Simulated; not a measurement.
**Cd2TeSe: short molecular dynamics**

The task, for Cd2TeSe: run short molecular dynamics at set temperatures.

Method: DFT PBEsol, scalar-relativistic, plane waves, PAW.

## 1. The system as given

Symmetry: P-4m2, No. 115, tetragonal system. Conventional cell: a = 4.500 Å, b = 4.500 Å, c = 6.326 Å, α = 90.00°, β = 90.00°, γ = 90.00°. Cd (site symmetry 2mm) is surrounded by 2 Se at 2.69 Å and 2 Te at 2.82 Å. Te (site symmetry -4m2) has 4 Cd at 2.82 Å as nearest neighbours. Se (site symmetry -4m2) is surrounded by 4 Cd at 2.69 Å.

Coordinates:

```cif
data_structure
_symmetry_space_group_name_H-M 'P-4m2'
_symmetry_Int_Tables_number 115
_cell_length_a 4.4999
_cell_length_b 4.4999
_cell_length_c 6.3264
_cell_angle_alpha 90.000
_cell_angle_beta 90.000
_cell_angle_gamma 90.000
_cell_volume 128.10
loop_
_atom_site_label
_atom_site_type_symbol
_atom_site_symmetry_multiplicity
_atom_site_Wyckoff_symbol
_atom_site_fract_x
_atom_site_fract_y
_atom_site_fract_z
_atom_site_occupancy
Cd1 Cd 2 g 0.50000 0.00000 0.76768 1
Te1 Te 1 d 0.00000 0.00000 0.50000 1
Se1 Se 1 b 0.50000 0.50000 0.00000 1
```

It goes back to an entry of the Materials Project, which need not be the stable form.

The cell is taken as given, not relaxed at this level.

## 2. Reference: the perfect supercell

input.yaml

```yaml
crystal:
  lattice:
    - [4.49985249, -4.49985249, -6.32643334]
    - [4.49985249, 4.49985249, 6.32643334]
    - [-4.49985249, -4.49985249, 6.32643334]
  atoms:
    - { symbol: Cd, position: [0.75, 0.63384245, 0.88384245] }
    - { symbol: Cd, position: [0.25, 0.63384245, 0.38384245] }
    - { symbol: Cd, position: [0.25, 0.13384245, 0.88384245] }
    - { symbol: Cd, position: [0.75, 0.13384245, 0.38384245] }
    - { symbol: Cd, position: [0.25, 0.11615755, 0.36615755] }
    - { symbol: Cd, position: [0.75, 0.11615755, 0.86615755] }
    - { symbol: Cd, position: [0.75, 0.61615755, 0.36615755] }
    - { symbol: Cd, position: [0.25, 0.61615755, 0.86615755] }
    - { symbol: Te, position: [0.5, 0.25, 0.75] }
    - { symbol: Te, position: [0.0, 0.25, 0.25] }
    - { symbol: Te, position: [0.0, 0.75, 0.75] }
    - { symbol: Te, position: [0.5, 0.75, 0.25] }
    - { symbol: Se, position: [0.5, 0.25, 0.25] }
    - { symbol: Se, position: [0.0, 0.25, 0.75] }
    - { symbol: Se, position: [0.0, 0.75, 0.25] }
    - { symbol: Se, position: [0.5, 0.75, 0.75] }
  symmetry: { detect: false }
basis:
  ecutwfc: 420
kpoints:
  mp_grid: { grid: [2, 2, 2], shift: [0.5, 0.5, 0.5] }
hamiltonian:
  xc: pbesol
scf:
  occupations: { method: gaussian, width: 0.1 }
output:
  forces: true
  stress: true
  eigenvalues: true
```

Started as:

```console
> dft run input.yaml --threads 4 --pin off --max-ram 5120MiB --backend cpu --events-out ev --progress --plain --runs-dir out
```

The log of the run:

```text
Warning: RAYON_NUM_THREADS=4 ignored (pool sized by the plan → 4); use --threads N
Engine: dft, x86_64-unknown-linux-gnu
Pseudopotentials: kind: paw
Pseudopotential: Cd, paw, valence charge 20, recommended cutoff 420 eV (normal), Cd.paw
Pseudopotential: Te, paw, valence charge 16, recommended cutoff 420 eV (normal), Te.paw
Pseudopotential: Se, paw, valence charge 16, recommended cutoff 420 eV (normal), Se.paw
Functional definition: PBEsol
  exchange = pbesol_x
  correlation = pbesol_c
Crystal: 16 atoms, lattice volume = 512.408 Å³
Basis set: ecut = 420 eV, 9953 PW (Γ), exchange–correlation on 120×120×120 points (8 copies of the dense FFT grid, shifted against one another)
Bands: 173, of which v1, the nominal top of the filled ones, is band 144 counted from 1 (143 counted from 0)
Symmetry: 1 space group operations
k-points: 4 of 8 (time reversal used)
Non-local potential: Cd, projectors of the file, l = 0: 3, l = 1: 2, l = 2: 2, l = 3: 1
Non-local potential: Te, projectors of the file, l = 0: 2, l = 1: 2, l = 2: 2, l = 3: 2
Non-local potential: Se, projectors of the file, l = 0: 2, l = 1: 2, l = 2: 3, l = 3: 1
PAW form: soft (Blöchl's): semilocal exchange-correlation on the pseudo side does not see the compensation charge
PAW frozen core: Cd, regenerated for the run's functional, and the local potential with it (the file was generated under x = pbe(κ = 0.804, μ = 0.2195149727645171), c = pbe(β = 0.06672455060314922))
PAW frozen core: Te, regenerated for the run's functional, and the local potential with it (the file was generated under x = pbe(κ = 0.804, μ = 0.2195149727645171), c = pbe(β = 0.06672455060314922))
PAW frozen core: Se, regenerated for the run's functional, and the local potential with it (the file was generated under x = pbe(κ = 0.804, μ = 0.2195149727645171), c = pbe(β = 0.06672455060314922))
PAW one-centre angular grid: Cd, 590 points (default); XC on 64 Gauss nodes
PAW one-centre angular grid: Te, 590 points (default); XC on 64 Gauss nodes
PAW one-centre angular grid: Se, 590 points (default); XC on 64 Gauss nodes
Initial density: superposition of atomic densities (neutral atoms: chi_scale 0, normalization atom), corrected by the library's trained network
Initial wavefunctions: pseudopotential atomic-orbital guess
Functional: x = pbesol(κ = 0.804, μ = 0.12345679012345678), c = pbesol(β = 0.046)
SCF iter   1: F=—  HF=-114782.894132 eV  |F-HF|=—  |Δ(HF+E_count)|=         —  Δρ=4.31e-3  dr2=1.31e-1  ethr=1.77e-3  ⟨swp⟩=6.0  Hψ=2459  notcnv=0  defer=9
preconditioner: auto → Resta (q_TF=auto, 2.478 Å⁻¹)  ε∞=4.1  [insulator: Δε(μ)=1.836 eV  Ē_g=11.235 eV  σ=0.100 eV  W_gap=1.00  n_scr=136 (ndim 8)  ℏωp=19.7 eV  f_vac=0.205  D(μ)=0.00/eV (n_scr^D=0)  ε∞_Penn≈4.1]
SCF iter   2: F=—  HF=-114782.860573 eV  |F-HF|=—  |Δ(HF+E_count)|=   3.36e-2  Δρ=1.74e-3  dr2=2.65e-2  ethr=4.55e-5  ⟨swp⟩=2.0  Hψ=1079  notcnv=0  defer=13
SCF iter   3: F=—  HF=-114782.856477 eV  |F-HF|=—  |Δ(HF+E_count)|=   4.10e-3  Δρ=5.25e-4  dr2=2.57e-3  ethr=9.19e-6  ⟨swp⟩=2.0  Hψ=874  notcnv=0
automatic band count: iteration 3 solves 166 bands in place of 173: the levels show a gap, and the empty bands left out lie too high to hold charge; the band table lists the bands solved (type scf.n_extra_bands for more)
SCF iter   4: F=—  HF=-114782.857437 eV  |F-HF|=—  |Δ(HF+E_count)|=   9.60e-4  Δρ=2.14e-4  dr2=4.12e-4  ethr=8.93e-7  ⟨swp⟩=2.0  Hψ=885  notcnv=0
SCF iter   5: F=—  HF=-114782.857935 eV  |F-HF|=—  |Δ(HF+E_count)|=   4.98e-4  Δρ=8.44e-5  dr2=5.50e-5  ethr=1.43e-7  ⟨swp⟩=2.0  Hψ=885  notcnv=0
SCF iter   6: F=—  HF=-114782.857265 eV  |F-HF|=—  |Δ(HF+E_count)|=   6.69e-4  Δρ=3.51e-5  dr2=6.70e-6  ethr=1.91e-8  ⟨swp⟩=2.0  Hψ=1045  notcnv=0
SCF iter   7: F=—  HF=-114782.857273 eV  |F-HF|=—  |Δ(HF+E_count)|=   7.53e-6  Δρ=1.10e-5  dr2=6.14e-7  ethr=2.33e-9  ⟨swp⟩=2.0  Hψ=1141  notcnv=0
SCF iter   8: F=-114782.857274 eV  HF=-114782.857274 eV  |F-HF|=1.34e-7  |Δ(HF+E_count)|=   9.67e-7  Δρ=2.73e-6  dr2=5.50e-8  ethr=3.47e-11  ⟨swp⟩=10.0  Hψ=2909  notcnv=0
SCF 1 converged in 8 iterations: F = -114782.857274 eV  dr2 = 5.50e-8
SCF converged after 8 iterations
Free energy (F): -114782.857274 eV
Harris-Foulkes:  -114782.857274 eV  (|F-HF|=1.34e-7)
Internal energy: -114782.857274 eV  (E = F + TS)
E sigma→0 (E₀):  -114782.857274 eV
Fermi energy:    7.726688 eV
--- Per-component energies (eV) ---
  E_band       = -6860.514495
  E_kinetic    = 5230.798602
  E_local      = -47972.927013  (includes V_loc(G=0)·N_el)
  E_nonlocal   = -3308.030868
  E_hartree    = 23366.201218
  E_xc         = -2304.952706
  E_vxc        = -2570.159300  (∫ρ·V_xc dr)
  E_paw        = -57924.364700  (= ΣΔE_a)
  E_vpaw       = -4972.592671  (= ΣTr[D̂ρ^β])
  E_aug_tail   = -0.003228  (compensation charges beyond the density's cutoff)
  E_ewald      = -31877.847319
  E_core_change = 8.268740  (= ΣΔE_core)
  E_smearing   = -0.000000  (= −TS)
  E_closure    = 0.000000  (closes the sum)
  Σ components = -114782.857274   (vs F -114782.857274, Δ=0.00e0)
--- Forces (eV/Å), atoms counted from 1 ---
  atom   1  Cd     0.00000025     0.00000023    -0.01366568
  atom   2  Cd     0.00000019    -0.00000012    -0.01366562
  atom   3  Cd    -0.00000038    -0.00000008    -0.01366632
  atom   4  Cd    -0.00000041     0.00000022    -0.01366630
  atom   5  Cd    -0.00000031    -0.00000000     0.01366578
  atom   6  Cd    -0.00000071     0.00000012     0.01366568
  atom   7  Cd     0.00000021    -0.00000004     0.01366618
  atom   8  Cd     0.00000062     0.00000017     0.01366612
  atom   9  Te     0.00000014    -0.00000006     0.00000003
  atom  10  Te     0.00000013    -0.00000001    -0.00000002
  atom  11  Te    -0.00000016    -0.00000008     0.00000004
  atom  12  Te    -0.00000013     0.00000001    -0.00000003
  atom  13  Se     0.00000032    -0.00000012     0.00000030
  atom  14  Se     0.00000021     0.00000007     0.00000038
  atom  15  Se    -0.00000026     0.00000009    -0.00000029
  atom  16  Se    -0.00000024    -0.00000018    -0.00000016
  max |Σ_I F_I| component: 5.38e-7 eV/Å
--- Stress (GPa, compression-positive) ---
       -1.272799      -0.000000      -0.000000
       -0.000000      -1.272799      -0.000000
       -0.000000      -0.000000      -1.659219
  P = ⅓ Tr σ = -1.4016 GPa (-14.016 kbar)
--- Band table (eV) ---
  k-point 0: bands = ["-94.7985", "-94.7985", "-94.7985", "-94.7985", "-94.7985", "-94.7985", "-94.7985", "-94.7985", "-55.9050", "-55.9050", "-55.9050", "-55.9050", "-55.9049", "-55.9049", "-55.9049", "-55.9049", "-55.8977", "-55.8977", "-55.8977", "-55.8977", "-55.8976", "-55.8976", "-55.8976", "-55.8976", "-55.8789", "-55.8789", "-55.8789", "-55.8789", "-55.8789", "-55.8789", "-55.8789", "-55.8789", "-40.0164", "-40.0164", "-40.0164", "-40.0164", "-40.0132", "-40.0132", "-40.0132", "-40.0132", "-40.0062", "-40.0062", "-40.0062", "-40.0062", "-40.0062", "-40.0062", "-40.0062", "-40.0062", "-40.0006", "-40.0006", "-40.0006", "-40.0006", "-28.8281", "-28.8281", "-28.8281", "-28.8281", "-28.8278", "-28.8278", "-28.8278", "-28.8278", "-28.8278", "-28.8278", "-28.8278", "-28.8278", "-28.8023", "-28.8023", "-28.8023", "-28.8023", "-28.7947", "-28.7947", "-28.7947", "-28.7947", "-5.3635", "-5.3635", "-5.3635", "-5.3635", "-3.6239", "-3.6239", "-3.6239", "-3.6239", "-1.0171", "-1.0171", "-1.0171", "-1.0171", "-1.0039", "-1.0039", "-1.0039", "-1.0039", "-0.9725", "-0.9725", "-0.9725", "-0.9725", "-0.9449", "-0.9449", "-0.9449", "-0.9449", "-0.8594", "-0.8594", "-0.8594", "-0.8594", "-0.8274", "-0.8274", "-0.8274", "-0.8274", "-0.7947", "-0.7947", "-0.7947", "-0.7947", "-0.7889", "-0.7889", "-0.7889", "-0.7889", "-0.7407", "-0.7407", "-0.7407", "-0.7407", "-0.3903", "-0.3903", "-0.3903", "-0.3903", "2.9824", "2.9824", "2.9824", "2.9824", "3.8703", "3.8703", "3.8703", "3.8703", "4.5083", "4.5083", "4.5083", "4.5083", "5.3856", "5.3856", "5.3856", "5.3856", "5.6494", "5.6494", "5.6494", "5.6494", "6.1355", "6.1355", "6.1355", "6.1355", "9.9507", "9.9507", "9.9507", "9.9507", "10.7064", "10.7064", "10.7064", "10.7064", "11.1535", "11.1535", "11.1535", "11.1535", "12.0622", "12.0622", "12.0622", "12.0622", "12.6507", "12.6507", "12.6507", "12.6507", "12.8471", "12.8471"]
  k-point 1: bands = ["-94.7985", "-94.7985", "-94.7985", "-94.7985", "-94.7985", "-94.7985", "-94.7985", "-94.7985", "-55.9050", "-55.9050", "-55.9049", "-55.9049", "-55.9049", "-55.9049", "-55.9049", "-55.9049", "-55.8977", "-55.8977", "-55.8977", "-55.8977", "-55.8977", "-55.8977", "-55.8976", "-55.8976", "-55.8789", "-55.8789", "-55.8789", "-55.8789", "-55.8789", "-55.8789", "-55.8789", "-55.8788", "-40.0164", "-40.0164", "-40.0163", "-40.0163", "-40.0132", "-40.0132", "-40.0132", "-40.0132", "-40.0062", "-40.0062", "-40.0062", "-40.0062", "-40.0062", "-40.0062", "-40.0062", "-40.0062", "-40.0006", "-40.0006", "-40.0006", "-40.0006", "-28.8283", "-28.8283", "-28.8280", "-28.8280", "-28.8280", "-28.8280", "-28.8278", "-28.8278", "-28.8278", "-28.8278", "-28.8277", "-28.8277", "-28.8026", "-28.8026", "-28.8021", "-28.8020", "-28.7947", "-28.7947", "-28.7946", "-28.7946", "-5.4253", "-5.4087", "-5.3099", "-5.3086", "-3.6940", "-3.6861", "-3.5573", "-3.5571", "-1.0624", "-1.0409", "-1.0314", "-1.0227", "-1.0031", "-1.0020", "-0.9933", "-0.9922", "-0.9743", "-0.9742", "-0.9732", "-0.9640", "-0.9584", "-0.9457", "-0.9441", "-0.9283", "-0.9259", "-0.8741", "-0.8542", "-0.8493", "-0.8362", "-0.8316", "-0.8116", "-0.8070", "-0.8034", "-0.7954", "-0.7949", "-0.7909", "-0.7840", "-0.7769", "-0.7731", "-0.7727", "-0.7710", "-0.6961", "-0.6833", "-0.5473", "-0.4853", "-0.4744", "-0.3594", "-0.3512", "2.7420", "2.9062", "2.9117", "3.1330", "3.1608", "3.2576", "3.6165", "4.3726", "4.7123", "4.9493", "4.9593", "5.0647", "5.1690", "5.1781", "5.3285", "5.5876", "5.6415", "5.6724", "5.7420", "5.7538", "6.0485", "6.1854", "6.3887", "6.8054", "8.9318", "9.3175", "9.7901", "9.9310", "10.1639", "10.4197", "10.4350", "10.5935", "10.7052", "10.7171", "11.3741", "11.6756", "11.8245", "11.8448", "11.9367", "12.0736", "12.4229", "12.7668", "12.8601", "12.8734", "12.9626", "13.1116"]
  k-point 2: bands = ["-94.7985", "-94.7985", "-94.7985", "-94.7985", "-94.7985", "-94.7985", "-94.7985", "-94.7985", "-55.9050", "-55.9050", "-55.9049", "-55.9049", "-55.9049", "-55.9049", "-55.9049", "-55.9049", "-55.8977", "-55.8977", "-55.8977", "-55.8977", "-55.8977", "-55.8977", "-55.8976", "-55.8976", "-55.8789", "-55.8789", "-55.8789", "-55.8789", "-55.8789", "-55.8789", "-55.8788", "-55.8788", "-40.0164", "-40.0164", "-40.0163", "-40.0163", "-40.0132", "-40.0132", "-40.0132", "-40.0132", "-40.0062", "-40.0062", "-40.0062", "-40.0062", "-40.0062", "-40.0062", "-40.0062", "-40.0062", "-40.0006", "-40.0006", "-40.0006", "-40.0006", "-28.8283", "-28.8283", "-28.8280", "-28.8280", "-28.8280", "-28.8280", "-28.8278", "-28.8278", "-28.8278", "-28.8278", "-28.8277", "-28.8277", "-28.8026", "-28.8026", "-28.8021", "-28.8020", "-28.7947", "-28.7947", "-28.7946", "-28.7946", "-5.4253", "-5.4087", "-5.3099", "-5.3086", "-3.6940", "-3.6861", "-3.5573", "-3.5571", "-1.0624", "-1.0409", "-1.0314", "-1.0227", "-1.0031", "-1.0020", "-0.9933", "-0.9922", "-0.9743", "-0.9742", "-0.9732", "-0.9640", "-0.9584", "-0.9457", "-0.9441", "-0.9283", "-0.9259", "-0.8741", "-0.8542", "-0.8493", "-0.8362", "-0.8316", "-0.8116", "-0.8070", "-0.8034", "-0.7954", "-0.7949", "-0.7909", "-0.7840", "-0.7769", "-0.7731", "-0.7727", "-0.7710", "-0.6961", "-0.6833", "-0.5473", "-0.4853", "-0.4744", "-0.3594", "-0.3512", "2.7420", "2.9062", "2.9117", "3.1330", "3.1608", "3.2576", "3.6165", "4.3726", "4.7123", "4.9493", "4.9593", "5.0647", "5.1690", "5.1781", "5.3285", "5.5876", "5.6415", "5.6724", "5.7420", "5.7538", "6.0485", "6.1854", "6.3887", "6.8054", "8.9318", "9.3175", "9.7901", "9.9310", "10.1639", "10.4197", "10.4350", "10.5935", "10.7052", "10.7171", "11.3741", "11.6756", "11.8245", "11.8448", "11.9367", "12.0736", "12.4229", "12.7668", "12.8601", "12.8734", "12.9626", "13.1116"]
  k-point 3: bands = ["-94.7985", "-94.7985", "-94.7985", "-94.7985", "-94.7985", "-94.7985", "-94.7985", "-94.7985", "-55.9050", "-55.9050", "-55.9050", "-55.9049", "-55.9049", "-55.9049", "-55.9049", "-55.9049", "-55.8977", "-55.8977", "-55.8977", "-55.8977", "-55.8977", "-55.8977", "-55.8977", "-55.8976", "-55.8790", "-55.8789", "-55.8789", "-55.8789", "-55.8789", "-55.8789", "-55.8788", "-55.8788", "-40.0164", "-40.0164", "-40.0164", "-40.0163", "-40.0132", "-40.0132", "-40.0132", "-40.0132", "-40.0062", "-40.0062", "-40.0062", "-40.0062", "-40.0062", "-40.0062", "-40.0062", "-40.0062", "-40.0006", "-40.0006", "-40.0006", "-40.0006", "-28.8284", "-28.8281", "-28.8281", "-28.8280", "-28.8280", "-28.8280", "-28.8280", "-28.8279", "-28.8277", "-28.8277", "-28.8277", "-28.8277", "-28.8029", "-28.8023", "-28.8023", "-28.8018", "-28.7948", "-28.7946", "-28.7946", "-28.7945", "-5.4756", "-5.3577", "-5.3577", "-5.2603", "-3.7548", "-3.6239", "-3.6239", "-3.4909", "-1.0643", "-1.0643", "-1.0397", "-1.0204", "-1.0204", "-1.0154", "-1.0154", "-0.9953", "-0.9953", "-0.9883", "-0.9883", "-0.9534", "-0.9404", "-0.9404", "-0.9247", "-0.9247", "-0.9192", "-0.8836", "-0.8612", "-0.8612", "-0.8106", "-0.8020", "-0.8020", "-0.7946", "-0.7946", "-0.7939", "-0.7939", "-0.7930", "-0.7846", "-0.7846", "-0.7733", "-0.7733", "-0.7579", "-0.5695", "-0.5695", "-0.5657", "-0.5221", "-0.5221", "-0.4550", "-0.2778", "2.8298", "2.8298", "2.8404", "2.8404", "2.9908", "2.9908", "3.2620", "4.8091", "4.9297", "4.9297", "5.0850", "5.2248", "5.2248", "5.4957", "5.4957", "5.5813", "5.5813", "5.6038", "5.7658", "5.7658", "6.5304", "6.5304", "6.6445", "6.6445", "8.6442", "9.1859", "9.1859", "9.8446", "9.8446", "9.9690", "10.1149", "10.3907", "10.4069", "10.5491", "10.5491", "11.4156", "12.0961", "12.0961", "12.2753", "12.2753", "12.5882", "12.5882", "12.7674", "12.7674", "13.0006", "13.0006"]
```

Run time: 4.8 s. Hardware: 4 threads of AMD EPYC 9R45 (Zen 5), shared host; peak memory 1.9 GiB.

(Continued in part 2 of 2.)
